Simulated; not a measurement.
From input file to script: CeH2, space group Fm-3m.

```yaml
crystal:
  lattice:
    - [0.0, 2.795, 2.795]
    - [2.795, 0.0, 2.795]
    - [2.795, 2.795, 0.0]
  atoms:
    - { symbol: Ce, position: [0.0, 0.0, 0.0] }
    - { symbol: H, position: [0.25, 0.25, 0.25] }
    - { symbol: H, position: [0.75, 0.75, 0.75] }
kpoints:
  mp_grid: { grid: [8, 8, 8] }
magnetization:
  spin_polarized: true
  per_species: { Ce: 0.7 }
scf:
  occupations: { method: gaussian }
output:
  dos: { de: 0.1, projected: true }
```

Launched from the shell:
```console
$ dft run input.yaml --threads 1 --pin off --max-ram 3072MiB --backend cpu --events-out ev --progress --plain --runs-dir out
Warning: where an SCF of this run starts from atoms to list the orders of its open shells, Ce (site 0, from 0) starts with 0.97 μB on its 4f shell, in the place of the 0.70 μB that the deck gives it: an open f shell starts with all that it can hold by Hund's first rule. To start from spheres of the given moment, type scf.initial_density.shell_occupations: []
Ce: projections on atomic orbitals take those of the free atom [Kr 4d10] 4f1 5s2 5p6 5d1 6s2, of charge +0.00 (hamiltonian.pseudopotentials.projection_atoms); the dataset's partial waves leave at most 1.4e-5 of an orbital's norm unspanned inside its sphere
band count auto-derived: 17 (N_el = 14.0; filled up to band 7; 12 by the electrons, moments and atoms)
Engine: dft, x86_64-unknown-linux-gnu
Pseudopotentials: kind: paw
Pseudopotential: Ce, paw, valence charge 12, recommended cutoff 420 eV (normal), Ce.paw
Pseudopotential: H, paw, valence charge 1, recommended cutoff 420 eV (normal), H.paw
Functional definition: PBE
  parameter kappa = 0.804
  parameter beta = 0.06672455060314922
  exchange = pbe_x(kappa = kappa, mu = beta*pi^2/3)
  correlation = pbe_c(beta = beta)
Crystal: 3 atoms, lattice volume = 43.669 Å³
Basis set: ecut = 420 eV, 869 PW (Γ)
Bands: 17, of which v1, the nominal top of the filled ones, is band 7 counted from 1 (6 counted from 0)
Symmetry: 48 space group operations
Space group: Fm-3m (ITA 225), of the structure as read, at distance tolerance 3.5e-5 Å
Magnetic group: BNS 225.116 (UNI 1618), of the structure as read, at distance tolerance 3.5e-5 Å
k-points: 29 of 512
Non-local potential: Ce, projectors of the file, l = 0: 3, l = 1: 2, l = 2: 2, l = 3: 3
Non-local potential: H, projectors of the file, l = 0: 2, l = 1: 1
PAW form: soft (Blöchl's): semilocal exchange-correlation on the pseudo side does not see the compensation charge
PAW one-centre angular grid: Ce, 590 points (default); XC on 64 Gauss nodes
PAW one-centre angular grid: H, 110 points (default); XC on 64 Gauss nodes
Initial density: superposition of atomic densities (chi_scale 0.1, normalization cell, long waves kept (reshape's long-wave potential 0.00 eV rms))
Starting moments: Σ|m| = 0.7 μB on 1 of 3 sites
Initial wavefunctions: pseudopotential atomic-orbital guess
Functional: x = pbe(κ = 0.804, μ = 0.2195149727645171), c = pbe(β = 0.06672455060314922)
SCF iter   1: F=—  HF=-6610.824669 eV  |F-HF|=—  |Δ(HF+E_count)|=         —  Δρ=9.14e-2 (↑8.49e-2 ↓9.14e-2)  dr2=8.97e0  dr2_m=2.65e-1  M=0.513 μB ∫|m|=0.519 μB  β_m=0.30  ethr=3.10e-3  ⟨swp⟩=5.3  Hψ=4551  notcnv=0
Mixer restart at iter 1: flushing history
preconditioner: auto → Kerker (q_TF=auto, 2.257 Å⁻¹)  [metal: Δε(μ)=0.021 eV  Ē_g=12.372 eV  σ=0.100 eV  W_gap=0.12  n_scr=14 (ndim 8)  ℏωp=19.5 eV  f_vac=0.002  D(μ)=7.34/eV (n_scr^D=136)]
spin=Collinear: Kerker preconditioning applied to the charge; magnetization (m = ρ↑ − ρ↓) channel mixes plain (no charge-response kernel on spin).
SCF iter   2: F=—  HF=-6609.775370 eV  |F-HF|=—  |Δ(HF+E_count)|=    1.05e0  Δρ=6.26e-2 (↑5.64e-2 ↓6.26e-2)  dr2=3.85e0  dr2_m=1.34e-1  M=0.440 μB ∫|m|=0.449 μB  β_m=0.57  ethr=3.10e-3  ⟨swp⟩=3.8  Hψ=2898  notcnv=0  defer=65
SCF iter   3: F=—  HF=-6608.585552 eV  |F-HF|=—  |Δ(HF+E_count)|=    1.19e0  Δρ=2.15e-2 (↑2.15e-2 ↓1.39e-2)  dr2=8.12e-2  dr2_m=9.59e-2  M=0.673 μB ∫|m|=0.683 μB  β_m=0.71  ethr=3.10e-3  ⟨swp⟩=3.9  Hψ=3028  notcnv=0  defer=62
SCF iter   4: F=—  HF=-6608.715697 eV  |F-HF|=—  |Δ(HF+E_count)|=   1.30e-1  Δρ=1.28e-2 (↑1.28e-2 ↓6.36e-3)  dr2=3.84e-2  dr2_m=2.81e-2  M=0.746 μB ∫|m|=0.758 μB  β_m=0.86  ethr=5.80e-4  ⟨swp⟩=3.7  Hψ=2424  notcnv=0  defer=68
SCF iter   5: F=—  HF=-6608.828603 eV  |F-HF|=—  |Δ(HF+E_count)|=   1.13e-1  Δρ=4.93e-3 (↑4.93e-3 ↓1.19e-3)  dr2=1.24e-2  dr2_m=2.80e-3  M=0.842 μB ∫|m|=0.858 μB  β_m=0.93  ethr=2.74e-4  ⟨swp⟩=3.0  Hψ=2209  notcnv=0  defer=68
SCF iter   6: F=—  HF=-6608.851221 eV  |F-HF|=—  |Δ(HF+E_count)|=   2.26e-2  Δρ=1.51e-3 (↑1.51e-3 ↓7.84e-4)  dr2=1.64e-3  dr2_m=3.59e-4  M=0.900 μB ∫|m|=0.918 μB  β_m=0.96  ethr=8.87e-5  ⟨swp⟩=2.6  Hψ=2154  notcnv=0  defer=69
SCF iter   7: F=—  HF=-6608.852911 eV  |F-HF|=—  |Δ(HF+E_count)|=   1.69e-3  Δρ=7.52e-4 (↑7.52e-4 ↓6.39e-4)  dr2=7.27e-5  dr2_m=1.84e-4  M=0.947 μB ∫|m|=0.967 μB  β_m=0.98  ethr=1.17e-5  ⟨swp⟩=2.0  Hψ=1905  notcnv=0  defer=70
SCF iter   8: F=—  HF=-6608.853039 eV  |F-HF|=—  |Δ(HF+E_count)|=   1.28e-4  Δρ=2.38e-4 (↑1.34e-4 ↓2.38e-4)  dr2=9.00e-6  dr2_m=1.28e-5  M=0.962 μB ∫|m|=0.983 μB  β_m=0.99  ethr=5.19e-7  ⟨swp⟩=2.0  Hψ=1422  notcnv=0  defer=69
SCF iter   9: F=—  HF=-6608.853098 eV  |F-HF|=—  |Δ(HF+E_count)|=   5.85e-5  Δρ=1.26e-4 (↑1.26e-4 ↓7.92e-5)  dr2=1.54e-6  dr2_m=4.00e-6  M=0.967 μB ∫|m|=0.988 μB  β_m=1.00  ethr=6.43e-8  ⟨swp⟩=2.0  Hψ=1475  notcnv=0  defer=69
SCF iter  10: F=—  HF=-6608.853105 eV  |F-HF|=—  |Δ(HF+E_count)|=   7.25e-6  Δρ=5.14e-5 (↑5.14e-5 ↓2.30e-5)  dr2=4.49e-7  dr2_m=5.20e-7  M=0.971 μB ∫|m|=0.993 μB  β_m=1.00  ethr=1.10e-8  ⟨swp⟩=2.0  Hψ=1475  notcnv=0  defer=69
SCF iter  11: F=—  HF=-6608.853106 eV  |F-HF|=—  |Δ(HF+E_count)|=   1.59e-6  Δρ=1.30e-5 (↑1.30e-5 ↓3.68e-6)  dr2=5.45e-8  dr2_m=2.44e-8  M=0.973 μB ∫|m|=0.995 μB  β_m=1.00  ethr=3.21e-9  ⟨swp⟩=2.0  Hψ=1475  notcnv=0  defer=69
SCF iter  12: F=—  HF=-6608.853106 eV  |F-HF|=—  |Δ(HF+E_count)|=   1.01e-7  Δρ=3.29e-6 (↑3.29e-6 ↓1.13e-6)  dr2=3.70e-9  dr2_m=1.60e-9  M=0.974 μB ∫|m|=0.996 μB  β_m=1.00  ethr=3.89e-10  ⟨swp⟩=2.0  Hψ=1475  notcnv=0  defer=69
SCF iter  13: F=-6608.853106 eV  HF=-6608.853106 eV  |F-HF|=4.81e-10  |Δ(HF+E_count)|=   4.40e-9  Δρ=1.03e-6 (↑1.03e-6 ↓1.68e-7)  dr2=5.85e-10  dr2_m=8.92e-11  M=0.974 μB ∫|m|=0.996 μB  ethr=2.64e-11  ⟨swp⟩=4.4  Hψ=3773  notcnv=0
SCF 1 converged in 13 iterations: F = -6608.853106 eV  dr2 = 5.85e-10
  greatest PAW one-centre occupation: 0.982 electrons in one spin orbital (limit 2), on the Ce atom at site 0 (counted from 0), in its partial waves of l = 0
Symmetry: 16 space group operations
k-points: 59 of 512
Initial density: read from a saved state, or passed on in memory by an earlier SCF of this step, an earlier step, the calling program or the single point that the run made first
Starting moments: Σ|m| = 0.7 μB on 1 of 3 sites; this step starts from the density that it was given
Initial wavefunctions: those read from a saved state, or passed on in memory by an earlier step or the calling program
iter 1 solved again at ethr=4.18e-12 eV; its pass at ethr=7.14e-6 eV (dr2=5.85e-10 eV) is discarded
[... 5 lines left out ...]
SCF iter   4: F=—  HF=-6608.863063 eV  |F-HF|=—  |Δ(HF+E_count)|=   2.38e-6  Δρ=2.31e-5 (↑2.31e-5 ↓9.64e-6)  dr2=3.76e-7  dr2_m=5.51e-8  M=1.012 μB ∫|m|=1.036 μB  ethr=6.33e-8  ⟨swp⟩=1.1  Hψ=5158  notcnv=0
SCF iter   5: F=—  HF=-6608.863063 eV  |F-HF|=—  |Δ(HF+E_count)|=   7.52e-8  Δρ=8.25e-6 (↑8.25e-6 ↓1.69e-6)  dr2=3.19e-8  dr2_m=7.99e-9  M=1.013 μB ∫|m|=1.037 μB  ethr=7.14e-10  ⟨swp⟩=1.2  Hψ=4675  notcnv=0
SCF iter   6: F=-6608.863063 eV  HF=-6608.863063 eV  |F-HF|=2.56e-9  |Δ(HF+E_count)|=  9.10e-10  Δρ=3.21e-6 (↑3.21e-6 ↓7.90e-7)  dr2=3.36e-9  dr2_m=1.38e-9  M=1.013 μB ∫|m|=1.037 μB  ethr=4.20e-10  ⟨swp⟩=1.0  Hψ=4484  notcnv=0
SCF iter   7: F=-6608.863063 eV  HF=-6608.863063 eV  |F-HF|=2.57e-9  |Δ(HF+E_count)|=  9.09e-12  Δρ=3.21e-6 (↑3.21e-6 ↓7.91e-7)  dr2=3.37e-9  dr2_m=1.38e-9  M=1.013 μB ∫|m|=1.037 μB  ethr=2.40e-11  ⟨swp⟩=1.1  Hψ=5396  notcnv=0
SCF 2 converged in 7 iterations: F = -6608.863063 eV  dr2 = 3.37e-9
iter 1 solved again at ethr=2.38e-11 eV; its pass at ethr=3.10e-3 eV (dr2=3.33e-9 eV) is discarded
SCF iter   1: F=—  HF=-6608.863063 eV  |F-HF|=—  |Δ(HF+E_count)|=         —  Δρ=3.21e-6 (↑3.21e-6 ↓7.91e-7)  dr2=3.37e-9  dr2_m=1.38e-9  M=1.013 μB ∫|m|=1.037 μB  β_m=0.30  ethr=2.38e-11  ⟨swp⟩=1.0  Hψ=10029  notcnv=0
preconditioner: auto → Kerker (q_TF=auto, 2.257 Å⁻¹)  [metal: Δε(μ)=0.004 eV  Ē_g=11.657 eV  σ=0.100 eV  W_gap=0.03  n_scr=14 (ndim 8)  ℏωp=19.5 eV  f_vac=0.003  D(μ)=7.57/eV (n_scr^D=136)]
spin=Collinear: Kerker preconditioning applied to the charge; magnetization (m = ρ↑ − ρ↓) channel mixes plain (no charge-response kernel on spin).
SCF iter   2: F=-6608.863063 eV  HF=-6608.863063 eV  |F-HF|=6.91e-10  |Δ(HF+E_count)|=  1.01e-10  Δρ=1.11e-6 (↑1.11e-6 ↓2.44e-7)  dr2=7.60e-10  dr2_m=8.79e-11  M=1.013 μB ∫|m|=1.037 μB  ethr=2.38e-11  ⟨swp⟩=3.8  Hψ=5095  notcnv=0
SCF 3 converged in 2 iterations: F = -6608.863063 eV  dr2 = 7.60e-10
Symmetry: 12 space group operations
k-points: 65 of 512
iter 1 solved again at ethr=6.70e-11 eV; its pass at ethr=7.14e-6 eV (dr2=9.38e-9 eV) is discarded
SCF iter   1: F=—  HF=-6608.853106 eV  |F-HF|=—  |Δ(HF+E_count)|=         —  Δρ=1.03e-6 (↑1.03e-6 ↓1.69e-7)  dr2=5.87e-10  dr2_m=8.94e-11  M=0.974 μB ∫|m|=0.996 μB  ethr=6.70e-11  ⟨swp⟩=1.4  Hψ=23212  notcnv=0
spin=Collinear: Kerker preconditioning applied to the charge; magnetization (m = ρ↑ − ρ↓) channel mixes plain (no charge-response kernel on spin).
SCF iter   2: F=—  HF=-6608.856453 eV  |F-HF|=—  |Δ(HF+E_count)|=   3.35e-3  Δρ=5.53e-4 (↑5.53e-4 ↓3.64e-4)  dr2=2.32e-4  dr2_m=3.40e-5  M=0.943 μB ∫|m|=0.966 μB  ethr=7.14e-6  ⟨swp⟩=1.2  Hψ=11734  notcnv=0
SCF iter   3: F=—  HF=-6608.856496 eV  |F-HF|=—  |Δ(HF+E_count)|=   4.37e-5  Δρ=3.88e-5 (↑3.66e-5 ↓3.88e-5)  dr2=7.93e-7  dr2_m=3.43e-7  M=0.949 μB ∫|m|=0.971 μB  ethr=2.48e-6  ⟨swp⟩=1.1  Hψ=4958  notcnv=0
SCF iter   4: F=-6608.856498 eV  HF=-6608.856498 eV  |F-HF|=9.23e-9  |Δ(HF+E_count)|=   2.25e-6  Δρ=8.25e-6 (↑8.25e-6 ↓4.97e-6)  dr2=3.95e-8  dr2_m=5.20e-9  M=0.946 μB ∫|m|=0.968 μB  ethr=7.14e-10  ⟨swp⟩=1.7  Hψ=6209  notcnv=0
SCF 4 converged in 4 iterations: F = -6608.856498 eV  dr2 = 3.95e-8
an SCF from an earlier converged SCF that another search, or another magnetic order, replaced, along what its orbitals showed of its open shells (or to have them read), with 36 of the crystal's symmetry operations given up (65 k-points in place of 29), reached no lower state that the run goes on to. This is no proof of a minimum
SCF converged after 2 iterations
Magnetization: 1.0130 μB (7.5065 up, 6.4935 down)
Absolute magnetization: 1.0362 μB (∫|ρ↑−ρ↓|, with the PAW one-centre terms)
Spin contamination: 0.0040 ħ² per cell (⟨S²⟩ above its minimum at these occupations)
Per-site moments (μB) at R_I (Å): [(0.8207938540746674, 0.9984731639757213), (0.0030121148710386247, 0.9984731639757213), (0.0030121148710386004, 0.9984731639757213)]
Free energy (F): -6608.863063 eV
Harris-Foulkes:  -6608.863063 eV  (|F-HF|=6.91e-10)
Internal energy: -6608.825226 eV  (E = F + TS)
E sigma→0 (E₀):  -6608.844144 eV
Entropy (-TS):   -0.037836 eV (-12.612 meV/atom)
Fermi energy:    9.724768 eV
--- Per-component energies (eV) ---
  E_band       = -54.720931
  E_kinetic    = 394.745023
  E_local      = -486.320616  (includes V_loc(G=0)·N_el)
  E_nonlocal   = -37.033462
  E_hartree    = 154.688588
  E_xc         = -240.177598
  E_vxc        = -269.588514  (∫ρ·V_xc dr)
  E_paw        = -5480.176947  (= ΣΔE_a)
  E_vpaw       = 34.101305  (= ΣTr[D̂ρ^β])
  E_aug_tail   = -0.002384  (compensation charges beyond the density's cutoff)
  E_ewald      = -914.547830
  E_smearing   = -0.037836  (= −TS)
  E_closure    = 0.000000  (closes the sum)
  Σ components = -6608.863063   (vs F -6608.863063, Δ=0.00e0)
--- Band table (eV; the first three rows and the last of 118) ---
  k-point 0 ↑: bands = ["-25.1579", "-7.5428", "-7.5428", "-7.5239", "3.1783", "7.2566", "9.8019", "9.9254", "9.9993", "9.9993", "10.2208", "10.2208", "10.6488", "10.6488", "10.6926", "11.5939", "12.9830"]
  k-point 1 ↑: bands = ["-25.1455", "-7.6739", "-7.5578", "-7.5445", "3.5014", "6.8574", "9.7988", "9.8580", "9.9613", "10.0090", "10.1298", "10.1967", "10.4699", "10.8892", "10.9340", "12.5959", "12.8537"]
  k-point 2 ↑: bands = ["-25.1153", "-7.9843", "-7.5937", "-7.5807", "4.1834", "6.3601", "9.7696", "9.7792", "9.8987", "10.0450", "10.0789", "10.1925", "10.3649", "11.0859", "11.1301", "12.9920", "13.0398"]
  k-point 58 ↓: bands = ["-24.6159", "-7.7861", "-7.7861", "-7.4606", "5.9494", "5.9494", "9.2819", "10.3982", "10.3982", "10.5526", "10.5571", "10.6914", "10.6914", "10.7152", "12.5641", "14.8424", "16.0362"]
```

`ceh2.py`:
```python
'''Single point of CeH2.'''

from collections import defaultdict
import json
import warnings

import dft as az
import numpy as np

warnings.simplefilter('ignore', az.DeckWarning)

crystal = (
    az.Lattice.of((0.0, 2.795, 2.795), (2.795, 0.0, 2.795), (2.795, 2.795, 0.0))
    .atom('Ce', (0.0, 0.0, 0.0))
    .atom('H', (0.25, 0.25, 0.25))
    .atom('H', (0.75, 0.75, 0.75))
    .moments(Ce=0.7)
)

# the calculation
calc = (
    crystal.calculation()
    .spin('collinear')  # two spin channels
    .kpoints(8)  # symmetry reduces this mesh to its irreducible points
    .occupations(az.OccupationsMethod.GAUSSIAN)  # the run then minimises F = E - TS
    .density_of_states(energy_step=0.1, projected=True)  # states per eV and cell
)
res = calc.run(threads=1, backend='cpu')
data = res.report

energy = data['free_energy_ev']
print('CeH2: {:.6f} eV = {:.6f} Ry = {:.6f} Ha'.format(energy, energy / 13.605693, energy / 27.211386))
print('Fermi level {:.4f} eV, {} k-points, {} symmetry operations'.format(data['fermi_energy_ev'], data['n_kpoints'], data['n_symmetry_ops']))

print('site moments (muB):', [round(m, 2) for m in data['site_moments_mub']])
print('electrons up, down:', [round(n, 3) for n in data['spin_occupation_sums']])

print('energy terms (eV)')
for term, value in data['components'].items():
    if abs(value) > 1e-9:
        print(f'  {term:26s} {value:16.5f}')

keep = ['free_energy_ev', 'energy_sigma0_ev', 'fermi_energy_ev', 'n_iterations', 'converged', 'magnetization_mub', 'n_kpoints']
with open('ceh2.json', 'w') as handle:
    json.dump({key: data[key] for key in keep}, handle, indent=1)

for term in (az.EnergyTerm.SMEARING, az.EnergyTerm.DISPERSION):
    print(f'F without {term.name.lower()}: {az.free_energy_without(data, term):.5f} eV')

dos = res.density_of_states()
energy = np.asarray(dos.energies_ev) - dos.fermi_ev
projected = res.projected_density_of_states()
by_shell = defaultdict(float)
for site in projected.sites:
    for shell in site.shells:
        for part in shell.curves:
            by_shell[f'{site.species} {"spdf"[shell.l]}'] += np.sum(part.g_bin_mean_per_ev, axis=0)
print('E - E_F  ' + ' '.join(f'{name:>7s}' for name in by_shell))
for e in np.arange(-6, 6 + 0.1, 1.0):
    print(f'{e:7.1f}  ' + ' '.join(f'{np.interp(e, energy, curve):7.3f}' for curve in by_shell.values()))
```

`python ceh2.py` gives:
```text
CeH2: -6608.863063 eV = -485.742480 Ry = -242.871240 Ha
Fermi level 9.7248 eV, 59 k-points, 16 symmetry operations
site moments (muB): [0.82, 0.0, 0.0]
electrons up, down: [7.506, 6.494]
energy terms (eV)
  e_band                            -54.72093
  e_kinetic                         394.74502
  e_local                          -486.32062
  e_nonlocal                        -37.03346
  e_hartree                         154.68859
  e_xc                             -240.17760
  e_vxc                            -269.58851
  e_paw                           -5480.17695
  e_vpaw                             34.10130
  e_augmentation_tail                -0.00238
  e_ewald                          -914.54783
  e_smearing                         -0.03784
F without smearing: -6608.82523 eV
F without dispersion: -6608.86306 eV
E - E_F     Ce s    Ce p    Ce d    Ce f     H s
   -6.0    0.068   0.003   0.001   0.000   0.050
   -5.0    0.249   0.033   0.324   0.006   0.527
   -4.0    0.031   0.021   0.180   0.015   0.279
   -3.0    0.014   0.037   0.084   0.063   0.488
   -2.0    0.000   0.000   0.000   0.000   0.000
   -1.0    0.021   0.003   0.406   0.037   0.009
    0.0    0.057   0.011   0.720   5.646   0.023
    1.0    0.011   0.005   0.856   5.530   0.031
    2.0    0.001   0.002   0.866   0.143   0.005
    3.0    0.024   0.002   1.127   0.103   0.045
    4.0    0.014   0.001   1.300   0.034   0.037
    5.0    0.052   0.000   1.464   0.009   0.082
    6.0    0.007   0.000   0.061   0.001   0.031
```

Caveats:
- Total energies depend on the potentials; only differences at equal settings carry meaning. A total without «per atom» is that of the cell as typed.
- Open f shells: without a Hubbard U, without spin-orbit coupling; the state reached hangs on the start and needn't be the lowest.
- The energy terms are those on the plane-wave grid, with the one-centre PAW part apart; e_band, e_vxc and e_vpaw aren't summands of the total.
- For a metal this k-point mesh is coarse: on a finer one energies can move by several to tens of meV an atom and pressures by half a GPa or more, differences at one mesh by less.
- An absolute Fermi energy rests on an arbitrary zero of the periodic potential and has no direct meaning.
- Projections exist only for the shells that the potentials hold, some of them semicore, and samples at single energies can miss narrow peaks.
- No functional is typed, so the default, PBE, holds.
- The starting cell is as deposited in a crystallographic database; the results hold for this polymorph, which needn't be the stable one.
- Gaps and levels are Kohn-Sham values on a finite set of k-points, without spin-orbit coupling.
- The computed bands are complete only to about 3.1 eV above the Fermi level; beyond that the density of states is undercounted.
- Finished in 24 s on 1 thread of Intel(R) Xeon(R) 6975P-C (Granite Rapids), on a shared host, peak memory 0.59 GiB.

(Lines on the test bed's own set-up are left out of the output.)
